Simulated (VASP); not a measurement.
# HgS (Fm-3m) in VASP: further runs, part 2 of 2

VASP 6.6.1. The steps go on from the part before.

### Step 5. Equation of state, PBEsol, 22.17 Å³/atom (volume scaled by 1.02)

Contents of INCAR:

```
PREC     = Accurate       # precision mode
ENCUT    = 520            # plane-wave cutoff, eV
EDIFF    = 1E-7           # SCF threshold, eV
ISMEAR   = -1             # smearing method
SIGMA    = 0.05           # smearing width, eV
LREAL    = False          # projectors in reciprocal space
LASPH    = True           # aspherical terms in the spheres
NELM     = 100            # most SCF steps
ALGO     = Normal         # electronic algorithm
ISIF     = 2              # what is computed and relaxed
LWAVE    = False          # write WAVECAR
LCHARG   = False          # write CHGCAR
GGA      = PS             # functional
NBANDS   = 16             # bands
```

Contents of KPOINTS:

```
regular mesh
0
Gamma
  8 8 8
```

Contents of POSCAR:

```
HgS
1.0
    0.0000000000      2.8092474260      2.8092474260
    2.8092474260      0.0000000000      2.8092474260
    2.8092474260      2.8092474260      0.0000000000
Hg S
1 1
Direct
    0.0000000000      0.0000000000      0.0000000000
    0.5000000000      0.5000000000      0.5000000000
```

Launch:

```sh
cat potpaw_PBE.64/Hg/POTCAR potpaw_PBE.64/S/POTCAR > POTCAR
mpirun -np 1 vasp_std > vasp.out
```

Wall time 9.7 s (1 thread of Intel Xeon 6975P-C (Granite Rapids), shared host); peak memory 0.17 GiB.

It converged, with:

```
Free energy            : -4.9836 eV
Pressure               : -5.6 GPa
Band gap on the k mesh : none (metal or under the smearing width)
```

Caveat: the PAW data sets were made with another functional, which shifts forces and pressure a little.

### Step 6. Equation of state, PBEsol, 22.60 Å³/atom (volume scaled by 1.04)

INCAR is that of step 5.

KPOINTS is that of step 5.

Contents of POSCAR:

```
HgS
1.0
    0.0000000000      2.8274898036      2.8274898036
    2.8274898036      0.0000000000      2.8274898036
    2.8274898036      2.8274898036      0.0000000000
Hg S
1 1
Direct
    0.0000000000      0.0000000000      0.0000000000
    0.5000000000      0.5000000000      0.5000000000
```

Potentials or basis: VASP PAW PBE potentials, release 64 (Hg, S).

Launch:

```sh
cat potpaw_PBE.64/Hg/POTCAR potpaw_PBE.64/S/POTCAR > POTCAR
mpirun -np 1 vasp_std > vasp.out
```

It took 9.2 s on 1 thread of Intel Xeon 6975P-C (Granite Rapids), shared host; peak memory 0.17 GiB.

Results (log left out):

* Free energy: -4.9509 eV
* Pressure: -6.6 GPa
* Band gap on the k mesh: none (metal or under the smearing width)

Caveat: the PAW data sets were made with another functional, which shifts forces and pressure a little.

### Step 7. Equation of state, PBEsol, 23.04 Å³/atom (volume scaled by 1.06)

INCAR is that of step 6.

KPOINTS is that of step 6.

Contents of POSCAR:

```
HgS
1.0
    0.0000000000      2.8454997784      2.8454997784
    2.8454997784      0.0000000000      2.8454997784
    2.8454997784      2.8454997784      0.0000000000
Hg S
1 1
Direct
    0.0000000000      0.0000000000      0.0000000000
    0.5000000000      0.5000000000      0.5000000000
```

Launch:

```sh
cat potpaw_PBE.64/Hg/POTCAR potpaw_PBE.64/S/POTCAR > POTCAR
mpirun -np 1 vasp_std > vasp.out
```

It took 9.4 s on 1 thread of Intel Xeon 6975P-C (Granite Rapids), shared host; peak memory 0.17 GiB.

It converged, with:

| Quantity | Value |
| --- | --- |
| Free energy | -4.9134 eV |
| Pressure | -7.4 GPa |
| Band gap on the k mesh | none (metal or under the smearing width) |

Caveat: the PAW data sets were made with another functional, which shifts forces and pressure a little.

### Step 8. Equation of state, PBEsol

Potentials or basis: VASP PAW PBE potentials, release 64 (Hg, S).

This step only gathers the single runs of the series.

What came out:

* Equilibrium volume: 20.40 Å³/atom (rough: see the caveat)
* Bulk modulus: 82 GPa (rough)

Energy against volume, from the lowest point:
```
volume (Å³/atom)  energy (meV/atom)
          20.431               0.00
          20.866               2.64
          21.301               9.41
          21.736              19.80
          22.170              33.37
          22.605              49.71
          23.040              68.46
```

Caveat: the minimum lies near or beyond the end of the volumes run; the PAW data sets were made with another functional, which shifts forces and pressure a little. Spin-orbit coupling is left out, which matters for the levels of Hg.

### Step 9. Equation of state, PBE, 20.43 Å³/atom (volume scaled by 0.94)

Contents of INCAR:

```
  ALGO = Normal
  EDIFF = 1E-7
  ENCUT = 520
  GGA = PE
  ISIF = 2
  ISMEAR = -1
  LASPH = True
  LCHARG = False
  LREAL = False
  LWAVE = False
  NBANDS = 16
  NELM = 100
  PREC = Accurate
  SIGMA = 0.05
```

Contents of KPOINTS:

```
k-points
0
Gamma
  8 8 8
```

Contents of POSCAR:

```
HgS
1.0
    0.0000000000      2.7337946267      2.7337946267
    2.7337946267      0.0000000000      2.7337946267
    2.7337946267      2.7337946267      0.0000000000
Hg S
1 1
Direct
    0.0000000000      0.0000000000      0.0000000000
    0.5000000000      0.5000000000      0.5000000000
```

Potentials or basis: VASP PAW PBE potentials, release 64 (Hg, S).

Launch:

```sh
cat potpaw_PBE.64/Hg/POTCAR potpaw_PBE.64/S/POTCAR > POTCAR
mpirun -np 1 vasp_std > vasp.out
```

It took 12 s on 1 thread of Intel Xeon 6975P-C (Granite Rapids), shared host; peak memory 0.17 GiB.

It converged, with:

* Free energy: -4.1740 eV
* Pressure: 4.5 GPa
* Band gap on the k mesh: none (metal or under the smearing width)

### Step 10. Equation of state, PBE, 20.87 Å³/atom (volume scaled by 0.96)

Contents of INCAR:

```
SYSTEM = HgS
ALGO = Normal ; EDIFF = 1E-7
ENCUT = 520 ; GGA = PE
ISIF = 2 ; ISMEAR = -1
LASPH = .TRUE. ; LCHARG = .FALSE.
LREAL = .FALSE. ; LWAVE = .FALSE.
NBANDS = 16 ; NELM = 100
PREC = Accurate ; SIGMA = 0.05
```

Contents of KPOINTS:

```
k-points
0
G
  8 8 8
  0 0 0
```

Contents of POSCAR:

```
HgS
1.0
    0.0000000000      2.7530473358      2.7530473358
    2.7530473358      0.0000000000      2.7530473358
    2.7530473358      2.7530473358      0.0000000000
Hg S
1 1
Direct
    0.0000000000      0.0000000000      0.0000000000
    0.5000000000      0.5000000000      0.5000000000
```

Launch:

```sh
cat potpaw_PBE.64/Hg/POTCAR potpaw_PBE.64/S/POTCAR > POTCAR
mpirun -np 1 vasp_std > vasp.out
```

Wall time 11 s (1 thread of Intel Xeon 6975P-C (Granite Rapids), shared host); peak memory 0.18 GiB.

It converged, with:

* Free energy: -4.1937 eV
* Pressure: 2.7 GPa
* Band gap on the k mesh: none (metal or under the smearing width)

### Step 11. Equation of state, PBE, 21.30 Å³/atom (volume scaled by 0.98)

Contents of INCAR:

```
SYSTEM = HgS
ALGO = Normal ; EDIFF = 1E-7
ENCUT = 520 ; GGA = PE
ISIF = 2 ; ISMEAR = -1
LASPH = .True. ; LCHARG = .False.
LREAL = .False. ; LWAVE = .False.
NBANDS = 16 ; NELM = 80
PREC = Accurate ; SIGMA = 0.05
```

Contents of KPOINTS:

```
k-points
0
Gamma
  8 8 8
  0 0 0
```

Contents of POSCAR:

```
HgS
1.0
    0.0000000000      2.7720344692      2.7720344692
    2.7720344692      0.0000000000      2.7720344692
    2.7720344692      2.7720344692      0.0000000000
Hg S
1 1
Direct
    0.0000000000      0.0000000000      0.0000000000
    0.5000000000      0.5000000000      0.5000000000
```

Launch:

```sh
cat potpaw_PBE.64/Hg/POTCAR potpaw_PBE.64/S/POTCAR > POTCAR
mpirun -np 1 vasp_std > vasp.out
```

It took 11 s on 1 thread of Intel Xeon 6975P-C (Granite Rapids), shared host; peak memory 0.17 GiB.

It converged, with:

| Property | Result |
| --- | --- |
| Free energy | -4.2043 eV |
| Pressure | 1.1 GPa |
| Band gap on the k mesh | none (metal or under the smearing width) |

### Step 12. Equation of state, PBE, 22.17 Å³/atom (volume scaled by 1.02)

Contents of INCAR:

```
SYSTEM = HgS
PREC = Accurate
ENCUT = 520
EDIFF = 1E-7
ISMEAR = -1
SIGMA = 0.05
LREAL = .FALSE.
LASPH = .TRUE.
NELM = 100
ALGO = Normal
ISIF = 2
LWAVE = .FALSE.
LCHARG = .FALSE.
GGA = PE
NBANDS = 16
```

Contents of KPOINTS:

```
Automatic mesh
0
G
  8 8 8
  0 0 0
```

Contents of POSCAR:

```
HgS
1.0
    0.0000000000      2.8092474260      2.8092474260
    2.8092474260      0.0000000000      2.8092474260
    2.8092474260      2.8092474260      0.0000000000
Hg S
1 1
Direct
    0.0000000000      0.0000000000      0.0000000000
    0.5000000000      0.5000000000      0.5000000000
```

Potentials or basis: VASP PAW PBE potentials, release 64 (Hg, S).

Launch:

```sh
cat potpaw_PBE.64/Hg/POTCAR potpaw_PBE.64/S/POTCAR > POTCAR
mpirun -np 1 vasp_std > vasp.out
```

Run time: 10 s. Hardware: 1 thread of Intel Xeon 6975P-C (Granite Rapids), shared host; peak memory 0.17 GiB.

Results (log left out):

- Free energy: -4.2023 eV
- Pressure: -1.5 GPa
- Band gap on the k mesh: none (metal or under the smearing width)

### Step 13. Equation of state, PBE, 22.60 Å³/atom (volume scaled by 1.04)

Contents of INCAR:

```
PREC = Accurate
ENCUT = 520
EDIFF = 1E-7
ISMEAR = -1
SIGMA = 0.05
LREAL = F
LASPH = T
NELM = 60
ALGO = Normal
ISIF = 2
LWAVE = F
LCHARG = F
GGA = PE
NBANDS = 16
```

Contents of KPOINTS:

```
Automatic mesh
0
Gamma
  8 8 8
```

Contents of POSCAR:

```
HgS
1.0
    0.0000000000      2.8274898036      2.8274898036
    2.8274898036      0.0000000000      2.8274898036
    2.8274898036      2.8274898036      0.0000000000
Hg S
1 1
Direct
    0.0000000000      0.0000000000      0.0000000000
    0.5000000000      0.5000000000      0.5000000000
```

Launch:

```sh
cat potpaw_PBE.64/Hg/POTCAR potpaw_PBE.64/S/POTCAR > POTCAR
mpirun -np 1 vasp_std > vasp.out
```

It took 11 s on 1 thread of Intel Xeon 6975P-C (Granite Rapids), shared host; peak memory 0.17 GiB.

Results (log left out):

* Free energy: -4.1914 eV
* Pressure: -2.6 GPa
* Band gap on the k mesh: none (metal or under the smearing width)

### Step 14. Equation of state, PBE, 23.04 Å³/atom (volume scaled by 1.06)

Contents of INCAR:

```
PREC = Accurate ; ENCUT = 520
EDIFF = 1E-7 ; ISMEAR = -1
SIGMA = 0.05 ; LREAL = False
LASPH = True ; NELM = 100
ALGO = Normal ; ISIF = 2
LWAVE = False ; LCHARG = False
GGA = PE ; NBANDS = 16
```

KPOINTS is that of step 13.

Contents of POSCAR:

```
HgS
1.0
    0.0000000000      2.8454997784      2.8454997784
    2.8454997784      0.0000000000      2.8454997784
    2.8454997784      2.8454997784      0.0000000000
Hg S
1 1
Direct
    0.0000000000      0.0000000000      0.0000000000
    0.5000000000      0.5000000000      0.5000000000
```

Launch:

```sh
cat potpaw_PBE.64/Hg/POTCAR potpaw_PBE.64/S/POTCAR > POTCAR
mpirun -np 1 vasp_std > vasp.out
```

Wall time 11 s (1 thread of Intel Xeon 6975P-C (Granite Rapids), shared host); peak memory 0.17 GiB.

The run converged. Its results:

```
Free energy            : -4.1749 eV
Pressure               : -3.6 GPa
Band gap on the k mesh : none (metal or under the smearing width)
```

### Step 15. Equation of state, PBE

Potentials or basis: VASP PAW PBE potentials, release 64 (Hg, S).

No new run: the results of the series are fitted here.

Results:

```yaml
Equilibrium_volume: 21.66 Å³/atom
Bulk_modulus: 67 GPa
Pressure_derivative_of_the_bulk_modulus: 5.2
```

Energy against volume, from the lowest point:
```
volume (Å³/atom)  energy (meV/atom)
          20.431              16.43
          20.866               6.57
          21.301               1.28
          21.736               0.00
          22.170               2.30
          22.605               7.75
          23.040              15.96
```

Spin-orbit coupling is left out, which matters for the levels of Hg.
